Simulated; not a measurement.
Structure: LaAlH6 (R-3m) from a database of computed structures, at its r2SCAN minimum. It is trigonal, R-3m (No. 166); a = 6.523 Å, c = 6.297 Å in the conventional setting, 9.67 Å³ an atom. Around La lie 12 H at 2.44 Å; around Al lie 6 H at 1.72 Å; around H lie 1 Al at 1.72 Å and 2 La at 2.44 Å.

```cif
data_structure
_symmetry_space_group_name_H-M 'R-3m:H'
_symmetry_Int_Tables_number 166
_cell_length_a 6.5234
_cell_length_b 6.5234
_cell_length_c 6.2968
_cell_angle_alpha 90.000
_cell_angle_beta 90.000
_cell_angle_gamma 120.000
_cell_volume 232.06
loop_
_atom_site_label
_atom_site_type_symbol
_atom_site_symmetry_multiplicity
_atom_site_Wyckoff_symbol
_atom_site_fract_x
_atom_site_fract_y
_atom_site_fract_z
_atom_site_occupancy
La1 La 3 b 0.00000 0.00000 0.50000 1
Al1 Al 3 a 0.00000 0.00000 0.00000 1
H1 H 18 h 0.43175 0.21588 0.50750 1
```

3 runs of a PAW code on this cell differ in the functional (and in the settings that go with it). Levels are in eV from each run's valence top; v1 is the last filled band, c1 the first empty one.

Run A, mean stress 0.0 GPa (compression positive):
```
point     v5     v3     v1    c1    c2    c3
    Γ  -2.23  -1.80  -1.71  2.95  4.09  4.16
    L  -5.03  -2.77   0.00  3.71  3.86  4.07
    T  -4.28  -3.29  -1.39  3.73  4.22  4.22
   P₀  -3.19  -3.11  -1.35  3.74  4.14  4.14
    F  -3.25  -2.88  -0.63  3.02  3.88  3.94
```

Run B, mean stress +0.7 GPa (compression positive):
```
point     v5     v3     v1    c1    c2    c3
    Γ  -2.19  -1.74  -1.63  2.49  3.51  3.59
    L  -4.92  -2.70   0.00  3.29  3.30  3.49
    T  -4.14  -3.25  -1.34  3.18  3.64  3.64
   P₀  -3.07  -3.07  -1.31  3.18  3.58  3.58
    F  -3.17  -2.83  -0.62  2.61  3.32  3.36
```

Run C, mean stress -0.3 GPa (compression positive):
```
point     v5     v3     v1    c1    c2    c3
    Γ  -2.47  -1.95  -1.90  4.07  5.60  5.60
    L  -5.58  -3.04   0.00  4.89  5.59  6.03
    T  -4.67  -3.64  -1.63  5.92  6.97  6.97
   P₀  -3.50  -3.45  -1.55  5.65  6.76  6.76
    F  -3.63  -3.22  -0.73  4.17  6.28  6.40
```

Q: Match the runs to PBE, r2SCAN, PBE0.

A: A is r2SCAN, B is PBE, C is PBE0. In order of the gap: PBE 2.49, r2SCAN 2.95, PBE0 4.07 eV. The stress vanishes for r2SCAN, which relaxed the cell.

The values are computed, spin-unpolarised, and not measurements.

The runs are scalar-relativistic, without spin-orbit coupling.

The program warns that its thresholds are loose for a hybrid's stress.

The meshes of the hybrids are coarse, so their gaps aren't converged to the digits shown.

Wall-clock times with 8 atoms in the input: PBE band structure, 0.54 s; r2SCAN single point, 0.96 s; PBE relaxation, 1.8 s; r2SCAN relaxation, 3.9 s; PBE0 single point, 13 s. They ran on 4 threads of AMD EPYC 9R45 (Zen 5). Launch command: `dft run input.yaml --threads 4 --pin off --max-ram 5529MiB --backend cpu --events-out ev --progress --plain --runs-dir out`. Each time covers all that its run computed. The hosts were shared, so the times are rough. The program was a development build.
